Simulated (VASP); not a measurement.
# Ti: X-ray absorption at a core edge

Ti, P6_3/mmc (no. 194), 16 atoms in the cell. PBE, X-ray absorption, initial state without a core hole; PAW potentials Ti_sv_GW (PBE set).

Element with the hole: Ti; Shell: 1s; Excited electron: none; Cell repeated: 2 × 2 × 2.

## Input

INCAR:
```
GGA      = PE             # functional
PREC     = Normal         # precision mode
ENCUT    = 400            # plane-wave cutoff, eV
EDIFF    = 1E-5           # SCF threshold, eV
LREAL    = F              # projectors in reciprocal space
LASPH    = T              # aspherical terms in the spheres
ALGO     = Normal         # electronic algorithm
NELM     = 120            # most SCF steps
LWAVE    = F              # write WAVECAR
LCHARG   = F              # write CHGCAR
ISMEAR   = 0              # smearing method
SIGMA    = 0.1            # smearing width, eV
ICORELEVEL= 1            
CLNT     = 1            
CLN      = 1            
CLL      = 0            
CLZ      = 1            
CH_LSPEC = T            
CH_SIGMA = 0.3          
CH_NEDOS = 2000         
CH_AMPLIFICATION= 160.0        
NBANDS   = 258            # bands
```

KPOINTS:
```
k-points
0
Gamma
  3 3 2
```

POSCAR:
```
Ti
1.0
    5.9000000000      0.0000000000      0.0000000000
   -2.9500000000      5.1095498824      0.0000000000
    0.0000000000      0.0000000000      9.3600000000
Ti Ti
1 15
Direct
    0.3333333334      0.1666666666      0.3750000000
    0.3333333334      0.1666666666      0.8750000000
    0.3333333334      0.6666666666      0.3750000000
    0.3333333334      0.6666666666      0.8750000000
    0.8333333334      0.1666666666      0.3750000000
    0.8333333334      0.1666666666      0.8750000000
    0.8333333333      0.6666666666      0.3750000000
    0.8333333333      0.6666666666      0.8750000000
    0.1666666666      0.3333333334      0.1250000000
    0.1666666666      0.3333333334      0.6250000000
    0.1666666666      0.8333333333      0.1250000000
    0.1666666666      0.8333333333      0.6250000000
    0.6666666666      0.3333333334      0.1250000000
    0.6666666666      0.3333333334      0.6250000000
    0.6666666666      0.8333333333      0.1250000000
    0.6666666666      0.8333333333      0.6250000000
```

Commands:
```
cat potpaw_PBE.64/Ti_sv_GW/POTCAR potpaw_PBE.64/Ti_sv_GW/POTCAR > POTCAR
mpirun -np 4 vasp_std > vasp.out
```

## Result

- Onset on the program's own scale (eV): 4872.3
- Main peak above the onset (eV): 15.8

Peaks of the broadened spectrum:

| Above the onset (eV) | Height relative to the largest peak |
|---|---|
| 1.0 | 0.65 |
| 5.1 | 0.38 |
| 6.1 | 0.37 |
| 10.3 | 0.86 |
| 13.6 | 0.89 |
| 15.8 | 1.00 |
| 18.2 | 0.90 |

Spectrum, largest value 1:

| Energy from the onset (eV) | Intensity |
|---|---|
| -3 | 0.00 |
| -2 | 0.00 |
| -1 | 0.02 |
| 0 | 0.32 |
| 1 | 0.65 |
| 2 | 0.33 |
| 3 | 0.14 |
| 4 | 0.24 |
| 5 | 0.38 |
| 6 | 0.37 |
| 7 | 0.33 |
| 8 | 0.25 |
| 9 | 0.51 |
| 10 | 0.84 |
| 11 | 0.76 |
| 12 | 0.68 |
| 13 | 0.82 |
| 14 | 0.85 |
| 15 | 0.85 |
| 16 | 0.98 |
| 17 | 0.71 |
| 18 | 0.88 |
| 19 | 0.70 |
| 20 | 0.50 |

The onset is where the spectrum, broadened by 0.6 eV, first reaches half the height of its first peak; its absolute energy rests on the level of a frozen core, so only differences between like runs count.

VASP 6.6.1 took 102 s on 4 cores (Intel Xeon 6975P-C (Granite Rapids)), a shared host.
